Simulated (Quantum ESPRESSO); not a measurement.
# ThSb (Fm-3m) in Quantum ESPRESSO: reference runs

Aim: a first look at ThSb with PBE, on the cell as given and on a disturbed one.

Everything below comes from runs of Quantum ESPRESSO 7.5. Logs are shortened: lines on timing, memory, paths and dates and some standing lists are left out, and cuts for length are marked.

## (1) The structure

It takes space group Fm-3m (No. 225, cubic). Conventional cell: a = 6.318 Å, b = 6.318 Å, c = 6.318 Å, α = 90.00°, β = 90.00°, γ = 90.00°. Th (site symmetry m-3m) has 6 Sb at 3.16 Å as nearest neighbours. Sb (site symmetry m-3m) has 6 Th at 3.16 Å as nearest neighbours.

## (2) Single point, PBE

Contents of pw.in:

```
&CONTROL
  calculation = 'scf'
  prefix = 'pwscf'
  outdir = './tmp'
  pseudo_dir = './pseudo'
  tprnfor = .true.
  tstress = .true.
  disk_io = 'low'
/
&SYSTEM
  ibrav = 0
  nat = 2
  ntyp = 2
  ecutwfc = 80
  nbnd = 27
  occupations = 'smearing'
  smearing = 'fd'
  degauss = 0.00367493
/
&ELECTRONS
  conv_thr = 4d-10
  electron_maxstep = 120
  mixing_beta = 0.5
/
ATOMIC_SPECIES
Th   232.0377 Th.upf
Sb   121.7600 Sb.upf
CELL_PARAMETERS angstrom
   0.0000000000    3.1590000000    3.1590000000
   3.1590000000    0.0000000000    3.1590000000
   3.1590000000    3.1590000000    0.0000000000
ATOMIC_POSITIONS crystal
Th     0.0000000000    0.0000000000    0.0000000000
Sb     0.5000000000    0.5000000000    0.5000000000
K_POINTS automatic
7 7 7 0 0 0
```

Contents of pp_density.in:

```
&INPUTPP
  prefix = 'pwscf'
  outdir = './tmp'
  filplot = 'density.dat'
  plot_num = 0
/
&PLOT
  nfile = 1
  filepp(1) = 'density.dat'
  iflag = 3
  output_format = 6
  fileout = 'density.cube'
/
```

Contents of pp_potential.in:

```
&INPUTPP
  prefix = 'pwscf'
  outdir = './tmp'
  filplot = 'potential.dat'
  plot_num = 11
/
&PLOT
  nfile = 1
  filepp(1) = 'potential.dat'
  iflag = 3
  output_format = 6
  fileout = 'potential.cube'
/
```

Contents of pp_elf.in:

```
&INPUTPP
  prefix = 'pwscf'
  outdir = './tmp'
  filplot = 'elf.dat'
  plot_num = 8
/
&PLOT
  nfile = 1
  filepp(1) = 'elf.dat'
  iflag = 3
  output_format = 6
  fileout = 'elf.cube'
/
```

Potentials or basis: unnamed-code NC SR PBE actinides with PseudoDojo.

The run is started by

```console
$ OMP_NUM_THREADS=2 pw.x -in pw.in > pw.out
$ OMP_NUM_THREADS=2 pp.x -in pp_density.in > pp_density.out
$ OMP_NUM_THREADS=2 pp.x -in pp_potential.in > pp_potential.out
$ OMP_NUM_THREADS=2 pp.x -in pp_elf.in > pp_elf.out
```

pw.out:

```text
[... set-up lines left out ...]
     Self-consistent Calculation

     iteration #  1     ecut=    80.00 Ry     beta= 0.50
     Davidson diagonalization with overlap
     ethr =  1.00E-02,  avg # of iterations =  2.1

     Threshold (ethr) on eigenvalues was too large:
     Diagonalizing with lowered threshold

     Davidson diagonalization with overlap
     ethr =  1.07E-04,  avg # of iterations =  5.5

     total energy              =    -528.96642287 Ry
     estimated scf accuracy    <       0.04281344 Ry

     iteration #  2     ecut=    80.00 Ry     beta= 0.50
     Davidson diagonalization with overlap
     ethr =  1.16E-04,  avg # of iterations =  3.4
[... 36 lines left out ...]
     total energy              =    -528.97595321 Ry
     estimated scf accuracy    <       0.00000010 Ry

     iteration #  8     ecut=    80.00 Ry     beta= 0.50
     Davidson diagonalization with overlap
     ethr =  2.75E-10,  avg # of iterations =  3.7

     End of self-consistent calculation

          k = 0.0000 0.0000 0.0000 (  5065 PWs)   bands (ev):

   -69.6477 -69.6477 -69.6378 -69.6378 -69.6378 -25.3247 -13.8428 -13.8428
   -13.7965 -13.7965 -13.7965  -3.0783  -3.0783  -3.0783   4.4158  13.6905
    13.6905  13.6905  14.8783  14.8783  14.8783  15.7972  15.7972  15.8026
    16.8136  16.8136  16.8136

          k = 0.1010 0.1010-0.1010 (  5089 PWs)   bands (ev):

   -69.6477 -69.6477 -69.6378 -69.6378 -69.6378 -25.3222 -13.8437 -13.8437
   -13.7964 -13.7961 -13.7961  -3.1794  -3.0788  -3.0788   4.7180  12.7065
    13.1298  13.1298  14.8541  15.1156  15.1156  16.1479  16.1479  16.1801
    16.8197  16.8731  16.8731
[... 8 lines left out ...]
          k = 0.3030 0.3030-0.3030 (  5153 PWs)   bands (ev):

   -69.6477 -69.6477 -69.6378 -69.6378 -69.6378 -25.3119 -13.8475 -13.8475
   -13.7960 -13.7942 -13.7942  -3.5467  -3.0805  -3.0805   6.2123  10.0861
    11.9020  11.9020  15.4578  16.0107  16.0107  16.5457  16.5457  16.7338
    16.8443  17.3475  17.3475

          k = 0.2020-0.0000 0.0000 (  5105 PWs)   bands (ev):

   -69.6477 -69.6477 -69.6378 -69.6378 -69.6378 -25.3214 -13.8449 -13.8424
   -13.7968 -13.7957 -13.7957  -3.1599  -3.1053  -3.1053   4.7831  12.1596
    13.4217  13.4217  14.3046  15.4753  15.4753  15.8787  16.1909  16.2134
    16.8396  16.8886  16.8886

          k = 0.3030 0.1010-0.1010 (  5138 PWs)   bands (ev):

   -69.6477 -69.6477 -69.6378 -69.6378 -69.6378 -25.3169 -13.8458 -13.8431
   -13.7967 -13.7949 -13.7947  -3.3167  -3.1229  -3.1057   5.2750  11.3135
    12.7048  12.9343  14.3939  15.7528  15.8574  16.2135  16.3878  16.5167
    16.8296  17.0213  17.1335
[... 22 lines left out ...]
          k =-0.0000-0.2020 0.2020 (  5132 PWs)   bands (ev):

   -69.6477 -69.6477 -69.6378 -69.6378 -69.6378 -25.3187 -13.8460 -13.8433
   -13.7963 -13.7956 -13.7953  -3.2767  -3.1350  -3.0633   5.1326  11.6990
    12.4775  12.9854  15.0237  15.1744  15.7393  16.0695  16.4419  16.4442
    16.8090  16.9617  17.0440

          k = 0.4041-0.0000 0.0000 (  5097 PWs)   bands (ev):

   -69.6477 -69.6477 -69.6378 -69.6378 -69.6378 -25.3144 -13.8440 -13.8415
   -13.7974 -13.7938 -13.7938  -3.3182  -3.1669  -3.1669   5.2841  11.2736
    13.3136  13.3136  13.5856  16.0646  16.1541  16.1541  16.2760  16.5767
    16.9116  17.1525  17.1525

          k = 0.5051 0.1010-0.1010 (  5144 PWs)   bands (ev):

   -69.6477 -69.6477 -69.6378 -69.6378 -69.6378 -25.3108 -13.8423 -13.8416
   -13.7972 -13.7931 -13.7929  -3.4059  -3.2037  -3.1791   5.4598  11.4443
    12.6264  13.0021  14.0128  16.1759  16.2125  16.3529  16.3802  16.6861
    16.8334  17.3399  17.7415

          k =-0.1010-0.5051 0.5051 (  5128 PWs)   bands (ev):

   -69.6477 -69.6477 -69.6378 -69.6378 -69.6378 -25.3089 -13.8448 -13.8404
   -13.7961 -13.7935 -13.7929  -3.4311  -3.2756  -3.1507   5.7313  11.1948
    12.3350  12.4512  14.7321  16.0421  16.0703  16.3850  16.4728  16.7294
    16.7629  17.3400  17.9309

          k = 0.0000-0.4041 0.4041 (  5160 PWs)   bands (ev):

   -69.6477 -69.6477 -69.6378 -69.6378 -69.6378 -25.3101 -13.8471 -13.8415
   -13.7950 -13.7947 -13.7936  -3.4201  -3.2828  -3.1025   5.9094  10.6705
    12.0762  12.4221  15.6584  15.7549  15.7949  16.2622  16.5358  16.7151
    16.7488  17.4837  17.5167

          k = 0.6061-0.0000 0.0000 (  5149 PWs)   bands (ev):

   -69.6477 -69.6477 -69.6378 -69.6378 -69.6378 -25.3092 -13.8408 -13.8376
   -13.7979 -13.7921 -13.7921  -3.4265  -3.2171  -3.2171   5.2241  12.2140
    13.1777  13.4379  13.4379  16.2118  16.2890  16.4006  16.4006  16.7162
    16.9909  17.5220  17.5220

          k =-0.0000-0.6061 0.6061 (  5132 PWs)   bands (ev):

   -69.6477 -69.6477 -69.6378 -69.6378 -69.6378 -25.3083 -13.8419 -13.8371
   -13.7974 -13.7923 -13.7921  -3.4199  -3.2682  -3.2046   5.3330  12.4343
    12.4973  13.1124  13.8723  16.1846  16.2422  16.3966  16.4377  16.7307
    16.8322  17.3179  18.3996

          k = 0.4041 0.2020 0.0000 (  5144 PWs)   bands (ev):

   -69.6477 -69.6477 -69.6378 -69.6378 -69.6378 -25.3129 -13.8458 -13.8424
   -13.7965 -13.7942 -13.7938  -3.3864  -3.2025  -3.1108   5.5933  10.9870
    12.3730  12.6851  14.6470  16.0064  16.1058  16.1833  16.4776  16.6475
    16.7876  17.2277  17.5629

          k =-0.2020-0.4041 0.6061 (  5153 PWs)   bands (ev):

   -69.6477 -69.6477 -69.6378 -69.6378 -69.6378 -25.3097 -13.8460 -13.8416
   -13.7956 -13.7944 -13.7930  -3.4480  -3.2363  -3.1364   5.8463  10.8484
    12.1820  12.3864  15.1464  15.7850  16.1494  16.3510  16.5123  16.7215
    16.7420  17.4816  17.6498

          k =-0.1010-0.5051 0.7071 (  5155 PWs)   bands (ev):

   -69.6477 -69.6477 -69.6378 -69.6378 -69.6378 -25.3088 -13.8434 -13.8383
   -13.7968 -13.7932 -13.7921  -3.4057  -3.2573  -3.2098   5.4878  11.8446
    12.5330  12.6061  14.4806  16.0192  16.2821  16.3587  16.4523  16.7222
    16.7585  17.6037  17.7443

          k = 0.0000-0.4041 0.6061 (  5141 PWs)   bands (ev):

   -69.6477 -69.6477 -69.6378 -69.6378 -69.6378 -25.3083 -13.8451 -13.8383
   -13.7956 -13.7944 -13.7921  -3.3485  -3.3476  -3.1935   5.6655  11.4273
    12.4242  12.4392  15.0639  15.6540  16.2743  16.3419  16.4831  16.7019
    16.7291  17.4393  17.9261

     the Fermi energy is    14.9016 ev

!    total energy              =    -528.97595323 Ry
     estimated scf accuracy    <          3.3E-10 Ry
     smearing contrib. (-TS)   =      -0.00089215 Ry
     internal energy E=F+TS    =    -528.97506108 Ry

     The total energy is F=E-TS. E is the sum of the following terms:
     one-electron contribution =    -235.90430090 Ry
     hartree contribution      =     121.00851483 Ry
     xc contribution           =     -81.57281700 Ry
     ewald contribution        =    -332.50645802 Ry

     convergence has been achieved in   8 iterations

     Forces acting on atoms (cartesian axes, Ry/au):

     atom    1 type  1   force =     0.00000000    0.00000000    0.00000000
     atom    2 type  2   force =    -0.00000000   -0.00000000    0.00000000

     Total force =     0.000000     Total SCF correction =     0.000000

     Computing stress (Cartesian axis) and pressure

          total   stress  (Ry/bohr**3)                   (kbar)     P=       21.33
   0.00014498  -0.00000000   0.00000000           21.33       -0.00        0.00
  -0.00000000   0.00014498  -0.00000000           -0.00       21.33       -0.00
   0.00000000  -0.00000000   0.00014498            0.00       -0.00       21.33

=------------------------------------------------------------------------------=
   JOB DONE.
=------------------------------------------------------------------------------=
```

pp_density.out:

```text
This program is part of the open-source Quantum ESPRESSO suite
     for quantum simulation of materials; please cite
         "P. Giannozzi et al., J. Phys.:Condens. Matter 21 395502 (2009);
         "P. Giannozzi et al., J. Phys.:Condens. Matter 29 465901 (2017);
         "P. Giannozzi et al., J. Chem. Phys. 152 154105 (2020);
     in publications or presentations arising from this work. More details at

     IMPORTANT: XC functional enforced from input :
     Exchange-correlation= PBE
                           (   1   4   3   4   0   0   0)
     Any further DFT definition will be discarded
     Please, verify this is what you really want

     G-vector sticks info
     --------------------
     sticks:   dense  smooth     PW     G-vecs:    dense   smooth      PW
     Sum        1573    1573    451                41049    41049    6375

     Using Slab Decomposition

     Calling punch_plot, plot_num =   0
     Writing data to file  density.dat
     Reading data from file  density.dat

     Writing data to be plotted to file density.cube
     Plot Type: 3D                     Output format: Gaussian cube

=------------------------------------------------------------------------------=
   JOB DONE.
=------------------------------------------------------------------------------=
```

Wall time 97 s (2 threads of Arm Neoverse V1, shared host); peak memory 0.14 GiB.

What came out:

```
Free energy            : -7197.0845 eV
Pressure               : 2.1 GPa
Band gap on the k mesh : none (metal or under the smearing width)
```

Levels at points of the mesh, in eV from the Fermi level:
```
           k point  band 16  band 17  band 18  band 19  band 20  band 21  band 22  band 23
(0.00, 0.00, 0.00)    -1.21    -1.21    -1.21    -0.02    -0.02    -0.02     0.90     0.90
```

Caveat: spin-orbit coupling is left out, which moves the levels of the heavy elements.

## (3) Single point, PBE (atoms moved at random, drawn with an rms of 0.05 Å)

Changes to pw.in since step 2:

```diff
@@ -7,3 +7,3 @@
   tstress = .true.
-  disk_io = 'low'
+  disk_io = 'nowf'
 /
@@ -32,4 +32,4 @@
 ATOMIC_POSITIONS crystal
-Th     0.0000000000    0.0000000000    0.0000000000
-Sb     0.5000000000    0.5000000000    0.5000000000
+Th    -0.0211040000    0.0092330000    0.0010290000
+Sb     0.5031530000    0.4964320000    0.5102530000
 K_POINTS automatic
```

Potentials or basis: unnamed-code NC SR PBE actinides with PseudoDojo.

The run is started by

```console
$ OMP_NUM_THREADS=2 pw.x -in pw.in > pw.out
```

pw.out:

```text
[... set-up lines left out ...]
     Self-consistent Calculation

     iteration #  1     ecut=    80.00 Ry     beta= 0.50
     Davidson diagonalization with overlap
     ethr =  1.00E-02,  avg # of iterations =  2.1

     Threshold (ethr) on eigenvalues was too large:
     Diagonalizing with lowered threshold

     Davidson diagonalization with overlap
     ethr =  1.08E-04,  avg # of iterations =  5.0

     total energy              =    -528.96286155 Ry
     estimated scf accuracy    <       0.04314738 Ry

     iteration #  2     ecut=    80.00 Ry     beta= 0.50
     Davidson diagonalization with overlap
     ethr =  1.17E-04,  avg # of iterations =  2.7

     total energy              =    -528.97141500 Ry
     estimated scf accuracy    <       0.00489377 Ry

     iteration #  3     ecut=    80.00 Ry     beta= 0.50
     Davidson diagonalization with overlap
     ethr =  1.32E-05,  avg # of iterations =  3.0

     total energy              =    -528.97230996 Ry
     estimated scf accuracy    <       0.00067825 Ry

     iteration #  4     ecut=    80.00 Ry     beta= 0.50
     Davidson diagonalization with overlap
     ethr =  1.83E-06,  avg # of iterations =  5.8

     total energy              =    -528.97235626 Ry
     estimated scf accuracy    <       0.00005507 Ry

     iteration #  5     ecut=    80.00 Ry     beta= 0.50
     Davidson diagonalization with overlap
     ethr =  1.49E-07,  avg # of iterations =  4.7

     total energy              =    -528.97236962 Ry
     estimated scf accuracy    <       0.00000577 Ry

     iteration #  6     ecut=    80.00 Ry     beta= 0.50
     Davidson diagonalization with overlap
     ethr =  1.56E-08,  avg # of iterations =  3.7

     total energy              =    -528.97237077 Ry
     estimated scf accuracy    <       0.00000022 Ry

     iteration #  7     ecut=    80.00 Ry     beta= 0.50
     Davidson diagonalization with overlap
     ethr =  5.92E-10,  avg # of iterations =  5.1

     total energy              =    -528.97237091 Ry
     estimated scf accuracy    <       0.00000002 Ry

     iteration #  8     ecut=    80.00 Ry     beta= 0.50
     Davidson diagonalization with overlap
     ethr =  4.65E-11,  avg # of iterations =  3.3

     total energy              =    -528.97237091 Ry
     estimated scf accuracy    <          1.0E-09 Ry

     iteration #  9     ecut=    80.00 Ry     beta= 0.50
     Davidson diagonalization with overlap
     ethr =  2.82E-12,  avg # of iterations =  4.1

     total energy              =    -528.97237091 Ry
     estimated scf accuracy    <          4.6E-10 Ry

     iteration # 10     ecut=    80.00 Ry     beta= 0.50
     Davidson diagonalization with overlap
     ethr =  1.25E-12,  avg # of iterations =  4.0

     End of self-consistent calculation

     Number of k-points >= 100: set verbosity='high' to print the bands.

     the Fermi energy is    14.8979 ev

!    total energy              =    -528.97237091 Ry
     estimated scf accuracy    <          4.1E-11 Ry
     smearing contrib. (-TS)   =      -0.00091847 Ry
     internal energy E=F+TS    =    -528.97145245 Ry

     The total energy is F=E-TS. E is the sum of the following terms:
     one-electron contribution =    -236.18881317 Ry
     hartree contribution      =     121.15345613 Ry
     xc contribution           =     -81.57638733 Ry
     ewald contribution        =    -332.35970808 Ry

     convergence has been achieved in  10 iterations

     Forces acting on atoms (cartesian axes, Ry/au):

     atom    1 type  1   force =    -0.00329114    0.03205377    0.01058855
     atom    2 type  2   force =     0.00329114   -0.03205377   -0.01058855

     Total force =     0.047967     Total SCF correction =     0.000003

     Computing stress (Cartesian axis) and pressure

          total   stress  (Ry/bohr**3)                   (kbar)     P=       24.71
   0.00014010   0.00000265   0.00000087           20.61        0.39        0.13
   0.00000265   0.00021576  -0.00000852            0.39       31.74       -1.25
   0.00000087  -0.00000852   0.00014814            0.13       -1.25       21.79

=------------------------------------------------------------------------------=
   JOB DONE.
=------------------------------------------------------------------------------=
```

It took 15 min on 2 threads of Arm Neoverse V1, shared host; peak memory 0.44 GiB.

Results:

```
Free energy            : -7197.0357 eV
Pressure               : 2.5 GPa
Largest force          : 0.872 eV/Å
Band gap on the k mesh : none (metal or under the smearing width)
```

Forces in eV/Å, atoms in the order of the input:
```
Th  -0.085  0.824  0.272
Sb   0.085 -0.824 -0.272
```

Levels at points of the mesh, in eV from the Fermi level:
| k point | band 16 | band 17 | band 18 | band 19 | band 20 | band 21 |
| --- | --- | --- | --- | --- | --- | --- |
| (0.00, 0.00, 0.00) | -1.27 | -1.26 | -1.25 | -0.02 | 0.02 | 0.03 |

Caveat: spin-orbit coupling is left out, which moves the levels of the heavy elements.
